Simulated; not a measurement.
GdP:

```
CELL_PARAMETERS angstrom
0.00000 2.86994 2.86994
2.86994 0.00000 2.86994
2.86994 2.86994 0.00000
ATOMIC_POSITIONS crystal
Gd 0.00000 0.00000 0.00000
P 0.50000 0.50000 0.50000
```

The cell comes from a database or a generator and needn't be the stable form of this composition.

```yaml
Program: an electronic-structure code
Task: relaxation of cell and atoms
Functional: LDA
Potentials_or_basis: built-in PAW
Cutoff: "420 eV (not typed: the program's choice for these potentials)"
k_mesh: 8 × 8 × 8
Occupations: fermi-dirac, width 0.05 eV
Spin: collinear spin, ferromagnetic start
Starting_moments: "[7.0, 0.0] μB"
Hubbard_terms: Gd f U = 4 eV
```

At the start: volume 23.64 Å³/atom.

Problem. Where does the relaxation end?

Solution. It ends after 6 steps and the volume is 22.08 Å³/atom (-6.6 %); space group Fm-3m (No. 225, to 0.05 Å); moment 6.98 μB per cell.

Step by step:
| step | energy change (eV) | largest force (eV/Å) | volume (Å³) |
| --- | --- | --- | --- |
| 1 | 0.0000 | 0.0000 | 47.28 |
| 2 | -0.0570 | 0.0000 | 44.51 |
| 3 | -0.0578 | 0.0000 | 44.14 |
| 4 | -0.0578 | 0.0000 | 44.17 |
| 5 | -0.0571 | 0.0000 | 44.17 |
| 6 | -0.0571 | 0.0000 | 44.17 |

Final structure:
```
Gd P
1.0
     0.00000    2.80562    2.80562
     2.80562    0.00000    2.80562
     2.80562    2.80562    0.00000
Gd P
1 1
Direct
  0.00000 0.00000 0.00000
  0.50000 0.50000 0.50000
```

Caveat: the magnetic or orbital state may not be the lowest; the plane-wave basis is chosen anew once the cell has moved, so the energies of steps on either side of that aren't comparable; a cell with one magnetic atom can't hold antiferromagnetic order, which such compounds often take; the PAW data sets come from PBE, with cores solved anew for the run's functional, which leaves a small shift of forces and pressure.

Run time: the LDA+U cell relaxation behind this (2 atoms in its input) needed 15 s of wall time on 2 threads of Intel Xeon Platinum 8259CL (Skylake/Cascade Lake), with a peak memory of 0.47 GiB. Launch command: `dft run input.yaml --threads 2 --pin off --max-ram 5632MiB --backend cpu --events-out ev --progress --plain --runs-dir out`. The host was shared with other jobs. The program was a development build.
